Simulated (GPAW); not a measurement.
# Te (R-3m) in GPAW: notebook

The runs below take Te through relaxation of cell and atoms, with PBEsol.

All numbers are computed with GPAW 26.7.0; they aren't measurements. Logs are shortened: lines on timing, memory, paths and dates and some standing lists are left out, and cuts for length are marked. The log counts tension as positive stress, the text compression.

## Step 1: The crystal as given

The structure is trigonal, space group R-3m (No. 166). The conventional cell has a = 4.612 Å, b = 4.612 Å, c = 5.073 Å, α = 90.00°, β = 90.00°, γ = 120.00°. Te (site symmetry -3m) has 6 Te at 3.15 Å as nearest neighbours.

This isn't the form of Te at room conditions, which is trigonal, of chains.

## Step 2: Relaxation of cell and atoms, PBEsol, target pressure 5 GPa, at which the enthalpy is minimised

Contents of run.py:

```python
from ase import Atoms
from ase.filters import FrechetCellFilter
from ase.io import write
from ase.optimize import BFGS
from ase.units import GPa
from gpaw import GPAW, PW, setup_paths

setup_paths.insert(0, '.')

atoms = Atoms(['Te'],
              cell=[[2.3059043427, 1.331314493, 1.6909537039],
                    [-2.3059043427, 1.331314493, 1.6909537039],
                    [0.0, -2.662628986, 1.6909537039]],
              scaled_positions=[[0.5, 0.5, 0.5]],
              pbc=True)

calc = GPAW(mode=PW(600),
            xc='PBEsol',
            kpts={'size': (9, 9, 9), 'gamma': True},
            occupations={'name': 'fermi-dirac', 'width': 0.05},
            nbands=9,
            convergence={'density': 1e-05, 'forces': 0.0001},
            maxiter=150,
            txt='gpaw.txt')
atoms.calc = calc
opt = BFGS(FrechetCellFilter(atoms, scalar_pressure=5 * GPa), trajectory='relax.traj', logfile='-')
done = opt.run(fmax=0.02, steps=60)
calc.write('gs.gpw')
write('result.traj', atoms)
print('Converged:', done)
print('Cell:', atoms.cell.cellpar().round(4))
print('Volume:', round(atoms.get_volume(), 4))
print(atoms.get_scaled_positions().round(5))
```

Potentials or basis: PAW data sets generated in the run's folder for this functional, pw.

On the command line:

```
$ gpaw-setup -f PBEsol Te
$ OMP_NUM_THREADS=1 python run.py
```

gpaw.txt:

```text
__  _  _
 | _ |_)|_||  |
 |__||  | ||/\| - 26.7.0

Input parameters:
  mode=PW(ecut=600.0),
  convergence={'density': 1e-05, 'forces': 0.0001},
  kpts=MonkhorstPack(size=(9, 9, 9), gamma=True),
  maxiter=150,
  nbands=9,
  occupations=Occupations(name='fermi-dirac', width=0.05),
  xc=XC(name='PBEsol')

Diagonalizing LCAO Hamiltonian
Converting LCAO to pw mode

       Te

Atoms  # Å, Bohr magnetons
|   | symbol |        x |        y |        z |    initial magnetic moments |
|---|--------|----------|----------|----------|-----------------------------|
| 0 |     Te | 0.000000 | 0.000000 | 2.536431 | ( 0.0000,  0.0000,  0.0000) |

Unit cell  # Å
| periodic |         x |         y |        z |  lengths |    angles |
|----------|-----------|-----------|----------|----------|-----------|
|      yes |  2.305904 |  1.331314 | 1.690954 | 3.154190 | 93.950761 |
|      yes | -2.305904 |  1.331314 | 1.690954 | 3.154190 | 93.950761 |
|      yes |  0.000000 | -2.662629 | 1.690954 | 3.154190 | 93.950761 |

Number of symmetries: 12
Symmetry operations  # r_c * U_cc + t_c -> r_c
|    | kind |            matrix            |
|----|------|------------------------------|
|  0 |  E   |  1, 0, 0,  0, 1, 0,  0, 0, 1 |
|  1 |  σ   |  1, 0, 0,  0, 0, 1,  0, 1, 0 |
|  2 |  σ   |  0, 1, 0,  1, 0, 0,  0, 0, 1 |
|  3 |  C3  |  0, 1, 0,  0, 0, 1,  1, 0, 0 |
|  4 |  C3  |  0, 0, 1,  1, 0, 0,  0, 1, 0 |
|  5 |  σ   |  0, 0, 1,  0, 1, 0,  1, 0, 0 |
|  6 |  C2  |  0, 0,-1,  0,-1, 0, -1, 0, 0 |
|  7 |  S6  |  0, 0,-1, -1, 0, 0,  0,-1, 0 |
|  8 |  S6  |  0,-1, 0,  0, 0,-1, -1, 0, 0 |
[... 143 lines left out ...]
Eigenvalues  # (at kpt = [0.000, 0.000, 0.000])
| band index |      eig [eV] | occ [0-2] |
|------------|---------------|-----------|
|          0 |        -7.273 |     2.000 |
|          1 |         7.662 |     0.000 |
|          2 |         8.126 |     0.000 |
|          3 |         8.126 |     0.000 |
|          4 |        12.879 |     0.000 |
|          5 |        12.879 |     0.000 |
|          6 |        13.259 |     0.000 |
|          7 |        23.568 |     0.000 |
|          8 |        23.568 |     0.000 |

No gap
No difference between direct/indirect transitions

Stress tensor  # eV/Ang^3
|        x |        y |        z |
|----------|----------|----------|
| 0.003941 | 0.000000 | 0.000000 |
| 0.000000 | 0.003941 | 0.000000 |
| 0.000000 | 0.000000 | 0.002398 |

Forces  # eV/Ang
|       x |       y |        z |
|---------|---------|----------|
| 0.00000 | 0.00000 | -0.00000 |  # Te   0

Interpolating wave functions to new cell

       Te

Atoms  # Å, Bohr magnetons
|   | symbol |         x |        y |        z |    initial magnetic moments |
|---|--------|-----------|----------|----------|-----------------------------|
| 0 |     Te | -0.000000 | 0.000000 | 2.498786 | ( 0.0000,  0.0000,  0.0000) |

Unit cell  # Å
| periodic |         x |         y |        z |  lengths |    angles |
|----------|-----------|-----------|----------|----------|-----------|
|      yes |  2.270122 |  1.310656 | 1.665857 | 3.105858 | 93.926537 |
|      yes | -2.270122 |  1.310656 | 1.665857 | 3.105858 | 93.926537 |
|      yes |  0.000000 | -2.621312 | 1.665857 | 3.105858 | 93.926537 |

Number of symmetries: 12
Symmetry operations  # r_c * U_cc + t_c -> r_c
|    | kind |            matrix            |
|----|------|------------------------------|
|  0 |  E   |  1, 0, 0,  0, 1, 0,  0, 0, 1 |
|  1 |  σ   |  1, 0, 0,  0, 0, 1,  0, 1, 0 |
|  2 |  σ   |  0, 1, 0,  1, 0, 0,  0, 0, 1 |
|  3 |  C3  |  0, 1, 0,  0, 0, 1,  1, 0, 0 |
|  4 |  C3  |  0, 0, 1,  1, 0, 0,  0, 1, 0 |
|  5 |  σ   |  0, 0, 1,  0, 1, 0,  1, 0, 0 |
|  6 |  C2  |  0, 0,-1,  0,-1, 0, -1, 0, 0 |
|  7 |  S6  |  0, 0,-1, -1, 0, 0,  0,-1, 0 |
|  8 |  S6  |  0,-1, 0,  0, 0,-1, -1, 0, 0 |
[... 159 lines left out ...]
Stress tensor  # eV/Ang^3
|         x |         y |         z |
|-----------|-----------|-----------|
| -0.015472 | -0.000000 |  0.000000 |
| -0.000000 | -0.015472 |  0.000000 |
|  0.000000 | -0.000000 | -0.012255 |

Forces  # eV/Ang
[... 59 lines left out ...]
|  0.000000 | -0.030542 |  0.000000 |
|  0.000000 |  0.000000 | -0.024581 |

Forces  # eV/Ang
|        x |       y |       z |
|----------|---------|---------|
| -0.00000 | 0.00000 | 0.00000 |  # Te   0

Interpolating wave functions to new cell

       Te

Atoms  # Å, Bohr magnetons
|   | symbol |         x |         y |        z |    initial magnetic moments |
|---|--------|-----------|-----------|----------|-----------------------------|
| 0 |     Te | -0.000000 | -0.000000 | 2.194855 | ( 0.0000,  0.0000,  0.0000) |
[... 180 lines left out ...]
Stress tensor  # eV/Ang^3
|         x |         y |         z |
|-----------|-----------|-----------|
| -0.048160 | -0.000000 |  0.000000 |
|  0.000000 | -0.048160 |  0.000000 |
|  0.000000 |  0.000000 | -0.037435 |

Forces  # eV/Ang
|       x |        y |       z |
|---------|----------|---------|
| 0.00000 | -0.00000 | 0.00000 |  # Te   0

Interpolating wave functions to new cell

       Te

Atoms  # Å, Bohr magnetons
|   | symbol |        x |         y |        z |    initial magnetic moments |
|---|--------|----------|-----------|----------|-----------------------------|
| 0 |     Te | 0.000000 | -0.000000 | 2.099343 | ( 0.0000,  0.0000,  0.0000) |

Unit cell  # Å
| periodic |         x |         y |        z |  lengths |     angles |
|----------|-----------|-----------|----------|----------|------------|
|      yes |  2.394438 |  1.382429 | 1.399562 | 3.098906 | 101.188883 |
|      yes | -2.394438 |  1.382429 | 1.399562 | 3.098906 | 101.188883 |
|      yes |  0.000000 | -2.764859 | 1.399562 | 3.098906 | 101.188883 |

Number of symmetries: 12
Symmetry operations  # r_c * U_cc + t_c -> r_c
|    | kind |            matrix            |
|----|------|------------------------------|
|  0 |  E   |  1, 0, 0,  0, 1, 0,  0, 0, 1 |
|  1 |  σ   |  1, 0, 0,  0, 0, 1,  0, 1, 0 |
|  2 |  σ   |  0, 1, 0,  1, 0, 0,  0, 0, 1 |
|  3 |  C3  |  0, 1, 0,  0, 0, 1,  1, 0, 0 |
|  4 |  C3  |  0, 0, 1,  1, 0, 0,  0, 1, 0 |
|  5 |  σ   |  0, 0, 1,  0, 1, 0,  1, 0, 0 |
|  6 |  C2  |  0, 0,-1,  0,-1, 0, -1, 0, 0 |
|  7 |  S6  |  0, 0,-1, -1, 0, 0,  0,-1, 0 |
|  8 |  S6  |  0,-1, 0,  0, 0,-1, -1, 0, 0 |
[... 160 lines left out ...]
Stress tensor  # eV/Ang^3
|         x |         y |         z |
|-----------|-----------|-----------|
| -0.015069 | -0.000000 |  0.000000 |
| -0.000000 | -0.015069 | -0.000000 |
|  0.000000 |  0.000000 | -0.023049 |

Forces  # eV/Ang
|        x |       y |       z |
|----------|---------|---------|
| -0.00000 | 0.00000 | 0.00000 |  # Te   0

Interpolating wave functions to new cell

       Te

Atoms  # Å, Bohr magnetons
|   | symbol |         x |         y |        z |    initial magnetic moments |
|---|--------|-----------|-----------|----------|-----------------------------|
| 0 |     Te | -0.000000 | -0.000000 | 2.141968 | ( 0.0000,  0.0000,  0.0000) |
[... 180 lines left out ...]
Stress tensor  # eV/Ang^3
|         x |         y |         z |
|-----------|-----------|-----------|
| -0.030579 |  0.000000 |  0.000000 |
| -0.000000 | -0.030579 | -0.000000 |
|  0.000000 | -0.000000 | -0.029509 |

Forces  # eV/Ang
|       x |       y |        z |
|---------|---------|----------|
| 0.00000 | 0.00000 | -0.00000 |  # Te   0

Interpolating wave functions to new cell

       Te

Atoms  # Å, Bohr magnetons
|   | symbol |         x |         y |        z |    initial magnetic moments |
|---|--------|-----------|-----------|----------|-----------------------------|
| 0 |     Te | -0.000000 | -0.000000 | 2.138913 | ( 0.0000,  0.0000,  0.0000) |
[... 133 lines left out ...]
SCF iterations
|iter     | |      energy | eigst |  dens |force |
|---------|-|-------------|-------|-------|------|
|iter:   1| |   -3.515117 | -3.86 |       |      |
|iter:   2| |   -3.515109 | -6.65 | -2.65 |      |
|iter:   3| |   -3.515047c| -5.63 | -2.68 |      |
|iter:   4| |   -3.515043c| -6.85 | -3.44 |      |
|iter:   5| |   -3.515043c| -7.82c| -4.43 |      |
|iter:   6| |   -3.515043c| -8.62c| -4.99 |      |
|iter:   7| |   -3.515043c| -9.64c| -5.63c|      |
|iter:   8| |   -3.515043c|-10.58c| -6.46c|-25.15c|

Converged in 8 steps
Energy contributions relative to reference atoms: (reference = -184711.908578)

Energy contributions:
  Kinetic:           8.133583
  Coulomb:          -7.105422
  Zero:              0.082455
  External:          0.000000
  Xc:               -4.622751
  Entropy:          -0.005815
  Spinorbit:         0.000000
  ----------------------------
  Free energy:      -3.517951
  Extrapolated:     -3.515043
[... 818 lines left out ...]
Stress tensor  # eV/Ang^3
|         x |         y |         z |
|-----------|-----------|-----------|
| -0.031424 |  0.000000 |  0.000000 |
|  0.000000 | -0.031424 |  0.000000 |
|  0.000000 |  0.000000 | -0.031229 |

Forces  # eV/Ang
|       x |       y |       z |
|---------|---------|---------|
| 0.00000 | 0.00000 | 0.00000 |  # Te   0

# Writing to gs.gpw (mode='')
```

It took 2.1 min on 1 thread of Arm Neoverse V2, shared host; peak memory 0.24 GiB.

Results:

```
Free energy                                            : -3.5084 eV
Relaxed volume                                         : 27.11 Å³/atom
Relaxed cell                                           : a = 3.069 Å, b = 3.069 Å, c = 3.069 Å, α = 100.93°, β = 100.93°, γ = 100.93°
Space group after relaxing (to 0.05 Å)                 : R-3m (No. 166)
Energy change on relaxing (the enthalpy is what falls) : +61.3 meV/atom
Ionic steps                                            : 15
Pressure after relaxing                                : 5.0 GPa
Band gap on the k mesh                                 : none (metal or under the smearing width)
```

Step by step:
```tsv
step	energy change (eV)	largest force (eV/Å)	pressure (GPa)	volume (Å³)
1	0.0000	0.0000	-0.55	31.15
2	0.0074	0.0000	2.31	29.74
3	0.0344	0.0000	5.24	28.57
4	0.0321	0.0000	5.05	28.62
5	0.0214	0.0000	3.89	28.82
6	0.0247	0.0000	3.94	28.66
7	0.0379	0.0000	4.57	28.07
8	0.0702	0.0000	7.14	27.03
9	0.0453	0.0000	2.84	27.80
10	0.0516	0.0000	4.84	27.43
11	0.0516	0.0000	4.79	27.43
12	0.0530	0.0000	4.61	27.38
13	0.0559	0.0000	4.57	27.29
14	0.0587	0.0000	4.73	27.19
15	0.0613	0.0000	5.02	27.11
```

Final structure:
```cif
data_structure
_symmetry_space_group_name_H-M 'P 1'
_symmetry_Int_Tables_number 1
_cell_length_a 3.0695
_cell_length_b 3.0695
_cell_length_c 3.0695
_cell_angle_alpha 100.933
_cell_angle_beta 100.933
_cell_angle_gamma 100.933
_cell_volume 27.11
loop_
_atom_site_label
_atom_site_type_symbol
_atom_site_fract_x
_atom_site_fract_y
_atom_site_fract_z
_atom_site_occupancy
Te1 Te 0.50000 0.50000 0.50000 1
```

Caveat: the real-space grid changes only in steps as the cell moves.

## Step 3: Relaxation of cell and atoms, PBEsol, target pressure 10 GPa, at which the enthalpy is minimised

Contents of run.py:

```python
from ase.filters import FrechetCellFilter
from ase.io import read, write
from ase.optimize import BFGS
from ase.units import GPa
from gpaw import GPAW, PW, setup_paths

setup_paths.insert(0, '.')

atoms = read('POSCAR')

calc = GPAW(mode=PW(600),
            xc='PBEsol',
            kpts={'size': (9, 9, 9), 'gamma': True},
            occupations={'name': 'fermi-dirac', 'width': 0.05},
            nbands=9,
            convergence={'density': 1e-05, 'forces': 0.0001},
            maxiter=150,
            txt='gpaw.txt')
atoms.calc = calc
opt = BFGS(FrechetCellFilter(atoms, scalar_pressure=10 * GPa), trajectory='relax.traj', logfile='-')
done = opt.run(fmax=0.02, steps=60)
calc.write('gs.gpw')
write('result.traj', atoms)
print('Converged:', done)
print('Cell:', atoms.cell.cellpar().round(4))
print('Volume:', round(atoms.get_volume(), 4))
print(atoms.get_scaled_positions().round(5))
```

Contents of POSCAR:

```
Te
1.0
    2.3059043427      1.3313144930      1.6909537039
   -2.3059043427      1.3313144930      1.6909537039
    0.0000000000     -2.6626289860      1.6909537039
Te
1
Direct
    0.5000000000      0.5000000000      0.5000000000
```

Potentials or basis: PAW data sets generated in the run's folder for this functional, pw.

On the command line:

```
$ gpaw-setup -f PBEsol Te
$ OMP_NUM_THREADS=1 python run.py
```

Wall time 3.7 min (1 thread of Arm Neoverse V2, shared host); peak memory 0.29 GiB.

It converged, with:

| Quantity | Value |
| --- | --- |
| Free energy | -3.4199 eV |
| Relaxed volume | 25.17 Å³/atom |
| Relaxed cell | a = 3.020 Å, b = 3.020 Å, c = 3.020 Å, α = 102.67°, β = 102.67°, γ = 102.67° |
| Space group after relaxing (to 0.05 Å) | R-3m (No. 166) |
| Energy change on relaxing (the enthalpy is what falls) | +149.6 meV/atom |
| Ionic steps | 25 |
| Pressure after relaxing | 10.0 GPa |
| Band gap on the k mesh | none (metal or under the smearing width) |

Step by step:
| step | energy change (eV) | largest force (eV/Å) | pressure (GPa) | volume (Å³) |
| --- | --- | --- | --- | --- |
| 1 | 0.0000 | 0.0000 | -0.55 | 31.15 |
| 2 | 0.0362 | 0.0000 | 5.39 | 28.53 |
| 3 | 0.1156 | 0.0000 | 10.69 | 26.88 |
| 4 | 0.1060 | 0.0000 | 10.15 | 26.99 |
| 5 | 0.0771 | 0.0000 | 8.20 | 27.25 |
| 6 | 0.0646 | 0.0000 | 6.44 | 27.09 |
| 7 | 0.1958 | 0.0000 | 3.32 | 25.97 |
| 8 | 0.1124 | 0.0000 | 5.87 | 26.04 |
| 9 | 0.1312 | 0.0000 | 11.63 | 26.57 |
| 10 | 0.1099 | 0.0000 | 9.46 | 26.13 |
| 11 | 0.2253 | 0.0000 | 5.97 | 25.13 |
| 12 | 0.1365 | 0.0000 | 7.54 | 25.51 |
| 13 | 0.1411 | 0.0000 | 12.21 | 26.38 |
| 14 | 0.1230 | 0.0000 | 10.25 | 25.90 |
| 15 | 0.2499 | 0.0000 | 8.31 | 24.53 |
| 16 | 0.1586 | 0.0000 | 9.00 | 25.10 |
| 17 | 0.1342 | 0.0000 | 11.81 | 26.42 |
| 18 | 0.1284 | 0.0000 | 10.59 | 25.82 |
| 19 | 0.2631 | 0.0000 | 9.46 | 24.27 |
| 20 | 0.1598 | 0.0000 | 9.33 | 25.06 |
| 21 | 0.1346 | 0.0000 | 11.50 | 26.10 |
| 22 | 0.1355 | 0.0000 | 10.08 | 25.43 |
| 23 | 0.2350 | 0.0000 | 9.94 | 24.45 |
| 24 | 0.1514 | 0.0000 | 9.84 | 25.15 |
| 25 | 0.1496 | 0.0000 | 10.01 | 25.17 |

Final structure:
```cif
data_structure
_symmetry_space_group_name_H-M 'P 1'
_symmetry_Int_Tables_number 1
_cell_length_a 3.0203
_cell_length_b 3.0203
_cell_length_c 3.0203
_cell_angle_alpha 102.667
_cell_angle_beta 102.667
_cell_angle_gamma 102.667
_cell_volume 25.17
loop_
_atom_site_label
_atom_site_type_symbol
_atom_site_fract_x
_atom_site_fract_y
_atom_site_fract_z
_atom_site_occupancy
Te1 Te 0.50000 0.50000 0.50000 1
```

Levels at points of the mesh, in eV from the Fermi level:
| k point | band 1 | band 2 | band 3 | band 4 | band 5 |
| --- | --- | --- | --- | --- | --- |
| (0.00, 0.00, 0.00) | -15.27 | 1.69 | 3.26 | 3.26 | 7.70 |

Caveat: the real-space grid changes only in steps as the cell moves; the volume moved by over 15 % at a fixed basis, so the end points are rough. The run has no spin-orbit coupling, so splittings on Te are missing.

## Step 4: Relaxation of cell and atoms, PBEsol, target pressure 20 GPa, at which the enthalpy is minimised

run.py: that of step 3 with these lines changed.

```diff
@@ -19,3 +19,3 @@
 atoms.calc = calc
-opt = BFGS(FrechetCellFilter(atoms, scalar_pressure=10 * GPa), trajectory='relax.traj', logfile='-')
+opt = BFGS(FrechetCellFilter(atoms, scalar_pressure=20 * GPa), trajectory='relax.traj', logfile='-')
 done = opt.run(fmax=0.02, steps=60)
```

POSCAR is that of step 3.

On the command line:

```
$ gpaw-setup -f PBEsol Te
$ OMP_NUM_THREADS=1 python run.py
```

It took 2.7 min on 1 thread of Arm Neoverse V2, shared host; peak memory 0.21 GiB.

It converged, with:

```
Free energy                                            : -3.1185 eV
Relaxed volume                                         : 22.08 Å³/atom
Relaxed cell                                           : a = 3.061 Å, b = 3.061 Å, c = 3.061 Å, α = 109.48°, β = 109.48°, γ = 109.48°
Space group after relaxing (to 0.05 Å)                 : Im-3m (No. 229)
Energy change on relaxing (the enthalpy is what falls) : +451.6 meV/atom
Ionic steps                                            : 19
Pressure after relaxing                                : 19.9 GPa
Band gap on the k mesh                                 : none (metal or under the smearing width)
```

Step by step:
```
step  energy change (eV)  largest force (eV/Å)  pressure (GPa)  volume (Å³)
   1              0.0000                0.0000           -0.55        31.15
   2              0.1651                0.0000           13.38        26.25
   3              0.3389                0.0000           21.74        24.58
   4              0.3113                0.0000           20.57        24.74
   5              0.2023                0.0000           15.20        25.16
   6              0.2038                0.0000            4.81        25.52
   7              0.1698                0.0000           10.12        24.88
   8              0.2762                0.0000           18.31        24.00
   9              0.2655                0.0000           16.07        23.70
  10              0.3650                0.0000           18.40        22.88
  11              0.3605                0.0000           19.44        22.84
  12              0.4987                0.0000           28.56        23.34
  13              0.3446                0.0000           20.67        23.06
  14              0.4461                0.0000           19.58        22.16
  15              1.0744                0.0000           38.41        21.21
  16              0.4460                0.0000           19.62        22.13
  17              0.4480                0.0000           19.73        22.11
  18              0.4504                0.0000           19.85        22.09
  19              0.4516                0.0000           19.92        22.08
```

Final structure:
```
Te
1.0
     2.49972    1.44322    1.02020
    -2.49972    1.44322    1.02020
     0.00000   -2.88643    1.02020
Te
1
Direct
  0.50000 0.50000 0.50000
```

Levels at points of the mesh, in eV from the Fermi level:
```
           k point  band 1  band 2  band 3  band 4  band 5
(0.00, 0.00, 0.00)  -16.26    4.52    4.52    4.53   10.91
```

Caveat: the real-space grid changes only in steps as the cell moves; the volume moved by over 15 % at a fixed basis, so the end points are rough.

## Step 5: Summary

| cell | target pressure | gap on the mesh (eV) | pressure (GPa) |
| --- | --- | --- | --- |
| relaxed to 5 GPa | 5 GPa | none | 5.0 |
| relaxed to 10 GPa | 10 GPa | none | 10.0 |
| relaxed to 20 GPa | 20 GPa | none | 19.9 |

Alike in all rows: task relaxation of cell and atoms; level PBEsol; potentials or basis PAW data sets generated in the run's folder for this functional, pw; no spin polarisation; k mesh 9 × 9 × 9; cutoff (eV) 600; smearing fermi-dirac 0.05 eV.

Caveats: the real-space grid changes only in steps as the cell moves; the volume moved by over 15 % at a fixed basis, so the end points are rough (some runs).

Total energies depend on the potentials used, so only differences within one code and one set of settings carry meaning.
